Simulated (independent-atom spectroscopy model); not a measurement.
Data sheet for Ba₂GeSe₄ from an independent-atom model

Density 5.12 g/cm³ (from a cell in the Crystallography Open Database); formula mass 663 g/mol; mass fractions Ba 41.4 %, Ge 10.9 %, Se 47.6 %.

**Photoelectron survey.** Simulated without chemical shifts from Dirac-Slater cross sections, dipole angular factors and TPP-2M paths; analyser transmission is flat. The TPP-2M gap parameter is set to 0, which shortens the paths if the solid is an insulator. At this photon energy non-dipole terms are ignored and TPP-2M is extrapolated. Listed are full shells bound by more than 14 eV, with kinetic energy above 150 eV and area above 1 % of the strongest (a doublet is listed only if both partners pass the cuts on binding and kinetic energy, and then whole if its stronger partner passes 1 %); Auger lines and the 2s levels of N, O and F are left out, and shallow levels are bands in real solids.

Conditions: photon energy 5414.7 eV, 54.7° between source and analyser.

```tsv
binding energy (eV)	assignment	relative intensity
14.8	Ba 5p3/2	2.1
17.0	Ba 5p1/2	1.2
30.3	Ba 5s	1.5
54.6	Se 3d5/2	1.9
55.5	Se 3d3/2	1.3
89.9	Ba 4d5/2	6.5
92.6	Ba 4d3/2	4.7
120.8	Ge 3p3/2	3.0
124.9	Ge 3p1/2	1.6
160.7	Se 3p3/2	16.3
166.5	Se 3p1/2	8.9
178.6	Ba 4p3/2	14.2
180.1	Ge 3s	3.6
192.0	Ba 4p1/2	7.9
229.6	Se 3s	17.4
253.5	Ba 4s	8.4
780.5	Ba 3d5/2	33.3
795.7	Ba 3d3/2	23.9
1063.0	Ba 3p3/2	60.2
1137.0	Ba 3p1/2	32.9
1217.0	Ge 2p3/2	19.6
1248.1	Ge 2p1/2	10.6
1293.0	Ba 3s	29.7
1414.6	Ge 2s	18.7
1433.9	Se 2p3/2	100.0
1474.3	Se 2p1/2	53.9
1652.0	Se 2s	82.9
```

**Photon attenuation.** Computed as the mass-weighted sum of elemental attenuation coefficients from the Elam tables.

```csv
hν (keV),μ/ρ (cm²/g),half-value layer (mm),photo (%),coherent (%),incoherent (%)
2.32,1889,0.000717,99.7,0.3,0.0
5.33,382.2,0.00354,99.0,1.0,0.0
8.048,181.4,0.00746,98.5,1.5,0.0
8.36,164.0,0.00825,98.4,1.6,0.0
15,85.49,0.0158,98.3,1.6,0.1
20,39.74,0.0341,97.3,2.5,0.2
59.54,4.963,0.273,93.8,3.9,2.3
300,0.1452,9.32,32.3,7.2,60.5
511,0.08738,15.5,13.2,4.3,82.6
661.7,0.07313,18.5,8.4,3.1,88.5
```

**X-ray optical constants.** Computed refractive index n = 1 − δ + iβ (Henke tables, independent atoms, no near-edge structure). The attenuation length counts photoabsorption alone, and no critical angle is given where β exceeds 0.3 δ.

```tsv
hν (eV)	δ	β	attenuation length (μm)	critical angle (°)
277	5.417e-03	3.747e-03	0.0951	–
569	1.685e-03	5.719e-04	0.303	–
643	1.300e-03	3.954e-04	0.388	–
953	6.343e-04	2.866e-04	0.361	–
1160	4.403e-04	1.686e-04	0.505	–
1740	2.488e-04	1.138e-04	0.498	–
2293.2	1.605e-04	4.464e-05	0.964	1.03
4510.8	4.181e-05	3.950e-06	5.54	0.524
6403.8	2.098e-05	2.659e-06	5.79	0.371
```

The total electron density is 1.30 per Å³.
